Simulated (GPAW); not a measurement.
# Bi (Im-3m) in GPAW: notebook, part 2 of 2

GPAW 26.7.0. The steps go on from the part before.

### Step 3. Relaxation of cell and atoms, LDA

run.py

```python
from ase.filters import FrechetCellFilter
from ase.io import read, write
from ase.optimize import BFGS
from gpaw import GPAW, PW

atoms = read('POSCAR')

calc = GPAW(mode=PW(600),
            xc='LDA',
            kpts={'size': (9, 9, 9), 'gamma': True},
            occupations={'name': 'fermi-dirac', 'width': 0.05},
            nbands=15,
            convergence={'density': 1e-05, 'forces': 0.0001},
            maxiter=150,
            txt='gpaw.txt')
atoms.calc = calc
opt = BFGS(FrechetCellFilter(atoms), trajectory='relax.traj', logfile='-')
done = opt.run(fmax=0.02, steps=40)
calc.write('gs.gpw')
write('result.traj', atoms)
print('Converged:', done)
print('Cell:', atoms.cell.cellpar().round(4))
print('Volume:', round(atoms.get_volume(), 4))
print(atoms.get_scaled_positions().round(5))
```

POSCAR

```
Bi
1.0
   -1.9814305318      1.9814305318      1.9814305318
    1.9814305318     -1.9814305318      1.9814305318
    1.9814305318      1.9814305318     -1.9814305318
Bi
1
Direct
    0.0000000000      0.0000000000      0.0000000000
```

Potentials or basis: the program's PAW data sets (release 1.2.1) made for this functional, pw.

Started as:

```bash
$ OMP_NUM_THREADS=1 python run.py
```

gpaw.txt:

```text
__  _  _
 | _ |_)|_||  |
 |__||  | ||/\| - 26.7.0

Input parameters:
  mode=PW(ecut=600.0),
  convergence={'density': 1e-05, 'forces': 0.0001},
  kpts=MonkhorstPack(size=(9, 9, 9), gamma=True),
  maxiter=150,
  nbands=15,
  occupations=Occupations(name='fermi-dirac', width=0.05),
  xc=XC(name='LDA')

Diagonalizing LCAO Hamiltonian
Converting LCAO to pw mode

       Bi

Atoms  # Å, Bohr magnetons
|   | symbol |        x |        y |        z |    initial magnetic moments |
|---|--------|----------|----------|----------|-----------------------------|
| 0 |     Bi | 0.000000 | 0.000000 | 0.000000 | ( 0.0000,  0.0000,  0.0000) |

Unit cell  # Å
| periodic |         x |         y |         z |  lengths |     angles |
|----------|-----------|-----------|-----------|----------|------------|
|      yes | -1.981431 |  1.981431 |  1.981431 | 3.431938 | 109.471221 |
|      yes |  1.981431 | -1.981431 |  1.981431 | 3.431938 | 109.471221 |
|      yes |  1.981431 |  1.981431 | -1.981431 | 3.431938 | 109.471221 |
[... 216 lines left out ...]
Stress tensor  # eV/Ang^3
|         x |         y |         z |
|-----------|-----------|-----------|
|  0.021367 | -0.000000 | -0.000000 |
| -0.000000 |  0.021367 |  0.000000 |
| -0.000000 |  0.000000 |  0.021367 |

Forces  # eV/Ang
|        x |       y |        z |
|----------|---------|----------|
| -0.00000 | 0.00000 | -0.00000 |  # Bi   0

[... 236 lines left out ...]
| 0.000000 | 0.000000 | 0.012065 |

Forces  # eV/Ang
|        x |       y |       z |
|----------|---------|---------|
| -0.00000 | 0.00000 | 0.00000 |  # Bi   0

Interpolating wave functions to new cell

       Bi

Atoms  # Å, Bohr magnetons
|   | symbol |         x |         y |         z |    initial magnetic moments |
|---|--------|-----------|-----------|-----------|-----------------------------|
| 0 |     Bi | -0.000000 | -0.000000 | -0.000000 | ( 0.0000,  0.0000,  0.0000) |

Unit cell  # Å
| periodic |         x |         y |         z |  lengths |     angles |
|----------|-----------|-----------|-----------|----------|------------|
|      yes | -1.940157 |  1.940157 |  1.940157 | 3.360451 | 109.471221 |
|      yes |  1.940157 | -1.940157 |  1.940157 | 3.360451 | 109.471221 |
|      yes |  1.940157 |  1.940157 | -1.940157 | 3.360451 | 109.471221 |
[... 216 lines left out ...]
Stress tensor  # eV/Ang^3
|         x |         y |         z |
|-----------|-----------|-----------|
| -0.000700 |  0.000000 |  0.000000 |
|  0.000000 | -0.000700 | -0.000000 |
|  0.000000 | -0.000000 | -0.000700 |

Forces  # eV/Ang
|        x |        y |       z |
|----------|----------|---------|
| -0.00000 | -0.00000 | 0.00000 |  # Bi   0

Interpolating wave functions to new cell

       Bi

Atoms  # Å, Bohr magnetons
|   | symbol |         x |         y |         z |    initial magnetic moments |
|---|--------|-----------|-----------|-----------|-----------------------------|
| 0 |     Bi | -0.000000 | -0.000000 | -0.000000 | ( 0.0000,  0.0000,  0.0000) |

Unit cell  # Å
| periodic |         x |         y |         z |  lengths |     angles |
|----------|-----------|-----------|-----------|----------|------------|
|      yes | -1.941346 |  1.941346 |  1.941346 | 3.362511 | 109.471221 |
|      yes |  1.941346 | -1.941346 |  1.941346 | 3.362511 | 109.471221 |
|      yes |  1.941346 |  1.941346 | -1.941346 | 3.362511 | 109.471221 |
[... 214 lines left out ...]
Stress tensor  # eV/Ang^3
|         x |         y |         z |
|-----------|-----------|-----------|
|  0.000019 | -0.000000 | -0.000000 |
| -0.000000 |  0.000019 |  0.000000 |
| -0.000000 |  0.000000 |  0.000019 |

Forces  # eV/Ang
|        x |        y |       z |
|----------|----------|---------|
| -0.00000 | -0.00000 | 0.00000 |  # Bi   0

# Writing to gs.gpw (mode='')
```

Hardware: 1 thread of Arm Neoverse V1, shared host.

Results:

| Item | Value |
| --- | --- |
| Free energy | -5.3225 eV |
| Relaxed volume | 29.27 Å³/atom |
| Relaxed cell | a = 3.363 Å, b = 3.363 Å, c = 3.363 Å, α = 109.47°, β = 109.47°, γ = 109.47° |
| Space group after relaxing (to 0.05 Å) | Im-3m (No. 229) |
| Energy gained by relaxing | 19.9 meV/atom |
| Ionic steps | 4 |
| Pressure after relaxing | 0.0 GPa |
| Band gap on the k mesh | none (metal or under the smearing width) |

The path:
```tsv
step	energy change (eV)	largest force (eV/Å)	pressure (GPa)	volume (Å³)
1	0.0000	0.0000	-3.42	31.12
2	-0.0144	0.0000	-1.93	30.24
3	-0.0198	0.0000	0.11	29.21
4	-0.0199	0.0000	0.00	29.27
```

Final structure:
```
Bi
1.0
    -1.94135    1.94135    1.94135
     1.94135   -1.94135    1.94135
     1.94135    1.94135   -1.94135
Bi
1
Cartesian
  0.0000 0.0000 0.0000
```

Caveat: the real-space grid changes only in steps as the cell moves; spin-orbit coupling is left out, which moves the levels of the heavy elements.

### Step 4. Relaxation of cell and atoms, PBEsol

run.py

```python
from ase import Atoms
from ase.filters import FrechetCellFilter
from ase.io import write
from ase.optimize import BFGS
from gpaw import GPAW, PW, setup_paths

setup_paths.insert(0, '.')

atoms = Atoms(['Bi'],
              cell=[[-1.9814305318, 1.9814305318, 1.9814305318],
                    [1.9814305318, -1.9814305318, 1.9814305318],
                    [1.9814305318, 1.9814305318, -1.9814305318]],
              scaled_positions=[[0.0, 0.0, 0.0]],
              pbc=True)

calc = GPAW(mode=PW(600),
            xc='PBEsol',
            kpts={'size': (9, 9, 9), 'gamma': True},
            occupations={'name': 'fermi-dirac', 'width': 0.05},
            nbands=15,
            convergence={'density': 1e-05, 'forces': 0.0001},
            maxiter=150,
            txt='gpaw.txt')
atoms.calc = calc
opt = BFGS(FrechetCellFilter(atoms), trajectory='relax.traj', logfile='-')
done = opt.run(fmax=0.05, steps=100)
calc.write('gs.gpw')
write('result.traj', atoms)
print('Converged:', done)
print('Cell:', atoms.cell.cellpar().round(4))
print('Volume:', round(atoms.get_volume(), 4))
print(atoms.get_scaled_positions().round(5))
```

Potentials or basis: PAW data sets generated in the run's folder for this functional, pw.

Started as:

```bash
$ gpaw-setup -f PBEsol Bi
$ OMP_NUM_THREADS=1 python run.py
```

The run converged. Its results:

| Item | Value |
| --- | --- |
| Free energy | -5.0296 eV |
| Relaxed volume | 29.95 Å³/atom |
| Relaxed cell | a = 3.388 Å, b = 3.388 Å, c = 3.388 Å, α = 109.47°, β = 109.47°, γ = 109.47° |
| Space group after relaxing (to 0.05 Å) | Im-3m (No. 229) |
| Energy gained by relaxing | 7.2 meV/atom |
| Ionic steps | 3 |
| Pressure after relaxing | 0.0 GPa |
| Band gap on the k mesh | none (metal or under the smearing width) |

Step by step:
| step | energy change (eV) | largest force (eV/Å) | pressure (GPa) | volume (Å³) |
| --- | --- | --- | --- | --- |
| 1 | 0.0000 | 0.0000 | -2.08 | 31.12 |
| 2 | -0.0053 | 0.0000 | -1.16 | 30.58 |
| 3 | -0.0072 | 0.0000 | 0.04 | 29.95 |

Final structure:
```yaml
crystal:
  lattice:
    - [-1.95634, 1.95634, 1.95634]
    - [1.95634, -1.95634, 1.95634]
    - [1.95634, 1.95634, -1.95634]
  atoms:
    - { symbol: Bi, position: [0.00000, 0.00000, 0.00000] }
```

Levels at points of the mesh, in eV from the Fermi level:
```tsv
k point	band 3	band 4	band 5	band 6	band 7	band 8	band 9	band 10	band 11
(0.00, 0.00, 0.00)	-23.26	-23.12	-23.12	-13.79	5.30	5.30	5.30	9.65	10.49
```

Caveat: the real-space grid changes only in steps as the cell moves; spin-orbit coupling is left out, which moves the levels of the heavy elements.

### Step 5. Relaxation of cell and atoms, RPBE

run.py

```python
from ase.filters import FrechetCellFilter
from ase.io import read, write
from ase.optimize import BFGS
from gpaw import GPAW, PW

atoms = read('Bi.xyz')

calc = GPAW(mode=PW(600),
            xc='RPBE',
            kpts={'size': (9, 9, 9), 'gamma': True},
            occupations={'name': 'fermi-dirac', 'width': 0.05},
            nbands=15,
            convergence={'density': 1e-05, 'forces': 0.0001},
            maxiter=150,
            txt='gpaw.txt')
atoms.calc = calc
opt = BFGS(FrechetCellFilter(atoms), trajectory='relax.traj', logfile='-')
done = opt.run(fmax=0.05, steps=40)
calc.write('gs.gpw')
write('result.traj', atoms)
print('Converged:', done)
print('Cell:', atoms.cell.cellpar().round(4))
print('Volume:', round(atoms.get_volume(), 4))
print(atoms.get_scaled_positions().round(5))
```

Bi.xyz

```xyz
1
Lattice="-1.9814305318 1.9814305318 1.9814305318 1.9814305318 -1.9814305318 1.9814305318 1.9814305318 1.9814305318 -1.9814305318" Properties=species:S:1:pos:R:3 pbc="T T T"
Bi     0.0000000000      0.0000000000      0.0000000000
```

Potentials or basis: the program's PAW data sets (release 1.2.1) made for this functional, pw.

Started as:

```bash
$ OMP_NUM_THREADS=1 python run.py
```

Results (log left out):

- Free energy: -4.1578 eV
- Relaxed volume: 32.36 Å³/atom
- Relaxed cell: a = 3.477 Å, b = 3.477 Å, c = 3.477 Å, α = 109.47°, β = 109.47°, γ = 109.47°
- Space group after relaxing (to 0.05 Å): Im-3m (No. 229)
- Energy gained by relaxing: 8.4 meV/atom
- Ionic steps: 3
- Pressure after relaxing: 0.1 GPa
- Band gap on the k mesh: none (metal or under the smearing width)

The path:
```csv
step,energy change (eV),largest force (eV/Å),pressure (GPa),volume (Å³)
1,0.0000,0.0000,2.17,31.12
2,-0.0059,0.0000,1.15,31.68
3,-0.0084,0.0000,0.06,32.36
```

Final structure:
```cif
data_structure
_symmetry_space_group_name_H-M 'P 1'
_symmetry_Int_Tables_number 1
_cell_length_a 3.4772
_cell_length_b 3.4772
_cell_length_c 3.4772
_cell_angle_alpha 109.471
_cell_angle_beta 109.471
_cell_angle_gamma 109.471
_cell_volume 32.36
loop_
_atom_site_label
_atom_site_type_symbol
_atom_site_fract_x
_atom_site_fract_y
_atom_site_fract_z
_atom_site_occupancy
Bi1 Bi 0.00000 0.00000 0.00000 1
```

Levels at points of the mesh, in eV from the Fermi level:
```csv
k point,band 4,band 5,band 6,band 7,band 8,band 9,band 10,band 11
"(0.00, 0.00, 0.00)",-23.15,-23.15,-13.13,4.87,4.87,4.87,8.77,10.55
```

Caveat: the real-space grid changes only in steps as the cell moves; spin-orbit coupling is left out, which moves the levels of the heavy elements.

### Step 6. Relaxation of cell and atoms, revPBE, target pressure 5 GPa, at which the enthalpy is minimised

run.py: that of step 5 with these lines changed.

```diff
@@ -2,9 +2,10 @@
 from ase.io import read, write
-from ase.optimize import BFGS
+from ase.optimize import LBFGS
+from ase.units import GPa
 from gpaw import GPAW, PW
 
-atoms = read('Bi.xyz')
+atoms = read('POSCAR')
 
 calc = GPAW(mode=PW(600),
-            xc='RPBE',
+            xc='revPBE',
             kpts={'size': (9, 9, 9), 'gamma': True},
@@ -16,4 +17,4 @@
 atoms.calc = calc
-opt = BFGS(FrechetCellFilter(atoms), trajectory='relax.traj', logfile='-')
-done = opt.run(fmax=0.05, steps=40)
+opt = LBFGS(FrechetCellFilter(atoms, scalar_pressure=5 * GPa), trajectory='relax.traj', logfile='-')
+done = opt.run(fmax=0.02, steps=40)
 calc.write('gs.gpw')
```

POSCAR is that of step 3.

Potentials or basis: the program's PAW data sets (release 1.2.1) made for this functional, pw.

Started as:

```bash
$ OMP_NUM_THREADS=1 python run.py
```

Hardware: 1 thread of Arm Neoverse V1, shared host.

Results (log left out):

| Quantity | Value |
| --- | --- |
| Free energy | -4.1835 eV |
| Relaxed volume | 29.55 Å³/atom |
| Relaxed cell | a = 3.373 Å, b = 3.373 Å, c = 3.373 Å, α = 109.47°, β = 109.47°, γ = 109.47° |
| Space group after relaxing (to 0.05 Å) | Im-3m (No. 229) |
| Energy change on relaxing (the enthalpy is what falls) | +33.4 meV/atom |
| Ionic steps | 3 |
| Pressure after relaxing | 5.0 GPa |
| Band gap on the k mesh | none (metal or under the smearing width) |

The path:
```
step  energy change (eV)  largest force (eV/Å)  pressure (GPa)  volume (Å³)
   1              0.0000                0.0000            1.77        31.12
   2              0.0136                0.0000            3.41        30.29
   3              0.0334                0.0000            5.05        29.55
```

Final structure:
```
CELL_PARAMETERS angstrom
-1.94768 1.94768 1.94768
1.94768 -1.94768 1.94768
1.94768 1.94768 -1.94768
ATOMIC_POSITIONS crystal
Bi 0.00000 0.00000 0.00000
```

Levels at points of the mesh, in eV from the Fermi level:
| k point | band 5 | band 6 | band 7 | band 8 | band 9 | band 10 |
| --- | --- | --- | --- | --- | --- | --- |
| (0.00, 0.00, 0.00) | -23.29 | -13.90 | 5.40 | 5.40 | 5.40 | 9.83 |

Caveat: the real-space grid changes only in steps as the cell moves; spin-orbit coupling is left out, which moves the levels of the heavy elements.

### Step 7. The runs side by side

```tsv
level	potentials or basis	cell	optimizer	fmax	max steps	target pressure	gap on the mesh (eV)	pressure (GPa)	relaxed volume (Å³/atom)
PBE	GPAW PAW data sets (gpaw-data 1.2.1), pw	relaxed	BFGS	0.01 eV/Å	60	-	none	0.0	31.54
LDA	the program's PAW data sets (release 1.2.1) made for this functional, pw	relaxed	BFGS	0.02 eV/Å	40	-	none	0.0	29.27
PBEsol	PAW data sets generated in the run's folder for this functional, pw	relaxed	BFGS	0.05 eV/Å	100	-	none	0.0	29.95
RPBE	the program's PAW data sets (release 1.2.1) made for this functional, pw	relaxed	BFGS	0.05 eV/Å	40	-	none	0.1	32.36
revPBE	the program's PAW data sets (release 1.2.1) made for this functional, pw	relaxed to 5 GPa	LBFGS	0.02 eV/Å	40	5 GPa	none	5.0	-
```

Alike in all rows: task relaxation of cell and atoms; no spin polarisation; k mesh 9 × 9 × 9; cutoff (eV) 600; smearing fermi-dirac 0.05 eV.

Caveats: the real-space grid changes only in steps as the cell moves; spin-orbit coupling is left out, which moves the levels of the heavy elements.

Total energies depend on the potentials used, so only differences within one code and one set of settings carry meaning.
